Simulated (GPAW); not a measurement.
Crystal: TaS2.

```xyz
3
Lattice="3.3500 0.0000 0.0000 -1.6750 2.9012 0.0000 0.0000 0.0000 5.8600" Properties=species:S:1:pos:R:3 pbc="T T T"
Ta    0.0000    0.0000    0.0000
S     1.6750    0.9671    4.3950
S     0.0000    1.9341    1.4650
```

| Quantity | Value |
| --- | --- |
| Program | GPAW 26.7.0 |
| Task | relaxation of cell and atoms |
| Functional | PBEsol |
| Dispersion | D3(BJ) |
| Potentials or basis | PAW data sets generated in the run's folder for this functional |
| Cutoff | 600 eV |
| Basis | pw |
| k mesh | 9 × 9 × 5 |
| Occupations | fermi-dirac, width 0.05 eV |
| Spin | no spin polarisation |

At the start: pressure 1.4 GPa; volume 18.98 Å³/atom.

**Question.** Where does the relaxation end?

**Answer.** Over 24 steps the energy falls by 45.6 meV/atom and the volume is 17.40 Å³/atom (-8.3 %); space group P-3m1 (No. 164, to 0.05 Å).

Step by step:
```csv
step,energy change (eV),largest force (eV/Å),pressure (GPa),volume (Å³)
1,0.0000,1.0512,1.40,56.95
2,-0.0230,0.8294,0.16,57.05
3,-0.0510,0.4578,-1.83,57.15
4,-0.0678,0.0613,-3.76,57.07
5,-0.0767,0.2104,-4.71,56.63
6,-0.0895,0.2942,-4.32,55.81
7,-0.1060,0.1934,-2.62,54.71
8,-0.1143,0.0429,0.05,53.49
9,-0.1146,0.0438,0.04,53.49
10,-0.1152,0.0458,0.02,53.49
11,-0.1161,0.0487,-0.01,53.49
12,-0.1172,0.0522,-0.04,53.50
13,-0.1184,0.0563,-0.09,53.50
14,-0.1199,0.0607,-0.14,53.49
15,-0.1214,0.0651,-0.19,53.49
16,-0.1231,0.0698,-0.26,53.48
17,-0.1250,0.0744,-0.33,53.46
18,-0.1270,0.0783,-0.41,53.42
19,-0.1290,0.0807,-0.48,53.35
20,-0.1310,0.0808,-0.54,53.25
21,-0.1330,0.0771,-0.55,53.09
22,-0.1348,0.0681,-0.51,52.87
23,-0.1361,0.0514,-0.39,52.57
24,-0.1369,0.0239,-0.19,52.20
```

Final structure:
```
CELL_PARAMETERS angstrom
3.28307 0.00000 0.00000
-1.64154 2.84322 0.00000
0.00000 0.00000 5.59226
ATOMIC_POSITIONS crystal
Ta 0.00000 0.00000 0.00000
S 0.66667 0.33333 0.72328
S 0.33333 0.66667 0.27672
```

Caveat: the real-space grid changes only in steps as the cell moves.

The PBEsol+D3(BJ) cell relaxation behind this (3 atoms in its input) took 14 min (wall time) on one thread of Arm Neoverse V1. The host was shared with other jobs.
